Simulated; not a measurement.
Starting structure of a cell relaxation (symmetry kept):

```yaml
crystal:
  lattice:
    - [6.88067, 0.00000, 0.00000]
    - [-3.44034, 5.95884, 0.00000]
    - [0.00000, 0.00000, 5.60069]
  atoms:
    - { symbol: Y, position: [0.34229, 0.17115, 0.75000] }
    - { symbol: Y, position: [0.82885, 0.17115, 0.75000] }
    - { symbol: Y, position: [0.82885, 0.65771, 0.75000] }
    - { symbol: Y, position: [0.65771, 0.82885, 0.25000] }
    - { symbol: Y, position: [0.17115, 0.82885, 0.25000] }
    - { symbol: Y, position: [0.17115, 0.34229, 0.25000] }
    - { symbol: Sn, position: [0.66667, 0.33333, 0.25000] }
    - { symbol: Sn, position: [0.33333, 0.66667, 0.75000] }
```

All numbers below come from DFT PBE, scalar-relativistic, plane waves, PAW.

Settings: cutoff 420 eV, Γ-centred mesh 6×6×6 on the computed 8-atom cell, Gaussian smearing of 0.10 eV; no spin polarisation.

**Question.** What does it relax to?

**Answer.** The volume decreases by 0.35 Å³/atom to 28.35 Å³/atom, and the energy falls by 0.9 meV/atom. Final structure:
Space group P6_3/mmc (No. 194). a = 6.852 Å, b = 6.852 Å, c = 5.578 Å, α = 90.00°, β = 90.00°, γ = 120.00°
```json
{"atom": "Y", "site": "6h", "symmetry": "mm2", "x": "0.3435", "y": "0.1718", "z": "0.7500"}
{"atom": "Sn", "site": "2d", "symmetry": "-6m2", "x": "0.6667", "y": "0.3333", "z": "0.2500"}
```

Course of the relaxation (steps run on the plane waves of an earlier cell, and the basis is chosen afresh near the end, so energy and pressure can step there; trial steps that raised the energy were taken back; energies are free energies):

| step | E − E_final (meV/atom) | largest force component (eV/Å) | P (GPa) | V (Å³/atom) |
| --- | --- | --- | --- | --- |
| 1 | 0.9 | 0.062 | -0.62 | 28.70 |
| 2 | 0.1 | 0.035 | 0.22 | 28.23 |
| 3 | 0.0 | 0.003 | 0.00 | 28.35 |
| 4 | 0.0 | 0.003 | 0.00 | 28.35 |

Cost: 1 run of about 1.6 core-minutes, on Arm Neoverse V1 (shared hosts).